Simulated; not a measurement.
Sn: equation of state with r2SCAN

The system is Sn.

```xyz
2
Lattice="0.0000 3.2333 3.2333 3.2333 0.0000 3.2333 3.2333 3.2333 0.0000" Properties=species:S:1:pos:R:3 pbc="T T T"
Sn    4.8500    4.8500    4.8500
Sn    3.2333    3.2333    3.2333
```

This isn't the form of Sn at room conditions, which is tetragonal (white tin).

* Program: an electronic-structure code
* Task: equation of state
* Functional: r2SCAN
* Potentials or basis: all-electron LAPW, scalar-relativistic
* Basis error allowed: 0.001 eV/atom
* k mesh: 7 × 7 × 7
* Occupations: fermi-dirac, width 0.05 eV
* Spin: no spin polarisation

| Item | Value |
| --- | --- |
| Equilibrium volume | 35.41 Å³/atom |
| Bulk modulus | 44 GPa |
| Pressure derivative of the bulk modulus | 4.4 (rough: it moves with the points fitted) |

Energy against volume, from the lowest point:
```csv
volume (Å³/atom),energy (meV/atom)
31.775,61.33
32.451,39.06
33.127,22.26
33.803,10.48
34.479,3.21
35.155,0.00
35.831,0.37
```

All runs of the series together: 35 s on 1 thread of Intel(R) Xeon(R) 6975P-C (Granite Rapids), with other jobs on the host.

Zero-point motion and thermal expansion aren't in these numbers.
